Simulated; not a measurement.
## Straining Bi₂Pd

Method: DFT PBEsol, scalar-relativistic, plane waves, PAW. (420 eV cutoff, 10×10×4 k-mesh, Gaussian smearing of 0.10 eV, no spin polarisation)

The relaxed crystal:

```yaml
crystal:
  lattice:
    - [3.35990, 0.00000, 0.00000]
    - [0.00000, 3.35990, 0.00000]
    - [0.00000, 0.00000, 12.79986]
  atoms:
    - { symbol: Bi, position: [0.00000, 0.00000, 0.36303] }
    - { symbol: Bi, position: [0.50000, 0.50000, 0.13697] }
    - { symbol: Bi, position: [0.50000, 0.50000, 0.86303] }
    - { symbol: Bi, position: [0.00000, 0.00000, 0.63697] }
    - { symbol: Pd, position: [0.00000, 0.00000, 0.00000] }
    - { symbol: Pd, position: [0.50000, 0.50000, 0.50000] }
```

Deformation: shear that moves c along a by the strain times its height over the a-b plane, the cell held and the atoms relaxed, all within the symmetry that the strain leaves. Energies are extrapolated to zero smearing. On this cell's mesh the reference holds a stress of up to 0.19 GPa.

Spin–orbit coupling is left out, which can shift energies with elements as heavy as these.

| strain (%) | ΔE (meV/atom) | a (Å) | b (Å) | c (Å) |
| --- | --- | --- | --- | --- |
| +0.0 | 0.0 | 3.360 | 3.360 | 12.800 |
| +1.5 | 0.3 | 3.360 | 3.360 | 12.801 |
| +3.0 | 1.3 | 3.360 | 3.360 | 12.806 |
| +4.5 | 2.8 | 3.360 | 3.360 | 12.813 |
| +6.0 | 4.6 | 3.360 | 3.360 | 12.823 |
| +9.0 | 9.1 | 3.360 | 3.360 | 12.852 |

Task: What stiffness (1/V) d²E/dε² at zero strain does a cubic fit over all points give?

Result: A cubic fit gives (1/V) d²E/dε² = 21 GPa at zero strain (the shear constant for this plane and direction).

Wall times with 6 atoms in the input, where recorded: PBEsol single point, 23 s on one thread of Arm Neoverse V1; PBEsol relaxation (5 runs), 2.9 to 4.2 min each on one thread of Arm Neoverse V2. Launch command: `dft run input.yaml --threads 1 --pin off --max-ram 2560MiB --backend cpu --events-out ev --progress --plain --runs-dir out`. The times give a sense of scale, and aren't a controlled comparison. The hosts were shared, so the times are rough. The program was a development build.
